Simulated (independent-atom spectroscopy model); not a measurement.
## MnSb₂O₆: microprobe k-ratios

Material: MnSb₂O₆, density 5.984 g/cm³ (from a cell in the Crystallography Open Database). k-ratios are calculated against notional pure-element standards by Monte Carlo with 8000 tracks; absorption is included, secondary fluorescence is not, and H to Be give no line. Absorption of lines under 1 keV comes from tables that are poor there, so their k-ratios are uncertain by tens of per cent; lines near an edge of the matrix are ill-defined too.

Beam 20 keV at normal incidence, take-off angle 52.5°.

```
 line  mass share (%)  k-ratio  k / mass fraction  escaping fraction  mean depth (nm)
Mn Kα            13.9    0.129               0.93               0.90              400
Sb Lα            61.7    0.569               0.92               0.90              440
 O Kα            24.3    0.210               0.86               0.41              520
```

Run: 0.87 s of CPU time on 1 thread of Intel(R) Xeon(R) Processor @ 2.60GHz (shared host), peak memory 0.87 GiB. The time includes the standards where they had not yet been cached.
